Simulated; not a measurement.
## Moments of Fe3Pt against volume

Computed with an electronic-structure code, DFT PBE, scalar-relativistic, plane waves, PAW.

```cif
data_structure
_symmetry_space_group_name_H-M 'P 1'
_symmetry_Int_Tables_number 1
_cell_length_a 3.8700
_cell_length_b 3.8700
_cell_length_c 3.8700
_cell_angle_alpha 90.000
_cell_angle_beta 90.000
_cell_angle_gamma 90.000
_cell_volume 57.96
loop_
_atom_site_label
_atom_site_type_symbol
_atom_site_fract_x
_atom_site_fract_y
_atom_site_fract_z
_atom_site_occupancy
Fe1 Fe 0.00000 0.50000 0.50000 1
Fe2 Fe 0.50000 0.00000 0.50000 1
Fe3 Fe 0.50000 0.50000 0.00000 1
Pt1 Pt 0.00000 0.00000 0.00000 1
```

| Item | Value |
| --- | --- |
| plane-wave cutoff | 420 eV |
| Γ-centred k-mesh | 12×12×12 |
| occupation rule | Gaussian smearing, 0.1 eV |
| list of starting moments (μB, in atom order) | 4 4 4 0 |
| check for lower electronic states after the SCF | off |

The cell is scaled evenly at fixed fractional positions, V₀ being the volume of the cell shown; start: ferromagnetic. The states are those that the runs reached from these starts; a lower one can exist. Energies are extrapolated to zero smearing.

Site moments are spin moments in atom-centred spheres that scale with the neighbour distance.

```tsv
V/V₀	E above lowest (meV/atom)	P (GPa)	cell moment (μB)	site moments (μB)
0.800	100.8	24.0	7.18	Fe +2.33 (×3), Pt +0.29
0.860	?	?	?	?
0.920	0.0	-3.4	8.66	Fe +2.81 (×3), Pt +0.40
0.960	?	?	?	?
1.000	69.6	-14.7	8.95	Fe +2.93 (×3), Pt +0.37
1.040	129.6	-18.2	9.14	Fe +3.00 (×3), Pt +0.36
1.100	240.0	-22.2	9.35	Fe +3.08 (×3), Pt +0.34
1.180	414.0	-25.5	9.51	Fe +3.15 (×3), Pt +0.31
```

Question: Fill in the withheld rows.

Answer: The withheld rows:

```json
{"V/V₀": "0.860", "E above lowest (meV/atom)": "12.6", "P (GPa)": "8.3", "cell moment (μB)": "8.09", "site moments (μB)": "Fe +2.62 (×3), Pt +0.37"}
{"V/V₀": "0.960", "E above lowest (meV/atom)": "24.4", "P (GPa)": "-9.8", "cell moment (μB)": "8.80", "site moments (μB)": "Fe +2.87 (×3), Pt +0.39"}
```

Run times: 8 timed runs behind this (PBE single point; inputs of 4 atoms) needed 19 to 26 s of wall time each (median 21 s), on 2 threads (processor not recorded). The program was a development build.
